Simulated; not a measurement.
TaRu: computed properties

Level of theory: DFT PBE, scalar-relativistic, plane waves, PAW.

Plane waves to 420 eV, a k mesh through Γ of 14×14×12 on the computed 2-atom cell and Gaussian smearing (0.10 eV); no spin polarisation.

The structure is relaxed at this level of theory with its symmetry kept. Whether it is the stable form of this composition wasn't checked.

```
Ta Ru
1.0
     3.05634    0.00000    0.00000
     0.00000    3.05634    0.00000
     0.00000    0.00000    3.42260
Ta Ru
1 1
Direct
  0.50000 0.50000 0.50000
  0.00000 0.00000 0.00000
```

| Property | Result |
| --- | --- |
| Space group | P4/mmm (No. 123) |
| Volume per atom | 15.99 Å³ |
| Formation energy from the elements' standard states (uncorrected) | -0.309 eV/atom |
| Kohn–Sham band gap | none (metal) |
| Density of states at the Fermi level | 2.06 states/eV per cell |
| Löwdin character within 0.5 eV of the Fermi level | Ta 5d 51 %, Ru 4d 41 %, unprojected 4 % |
| Bader charges (e) | Ta (1 in the cell) 1.10, Ru (1 in the cell) -1.10 |

Spin-orbit coupling is left out, which matters for the bands of heavy elements.

Time and hardware: 3 timed runs behind this needed 5.1 to 47 s of wall time each, on 1 to 4 threads of Arm Neoverse V1 (where recorded). For example: PBE single point, 47 s on one thread. Some hosts were shared, and the program was a development build.
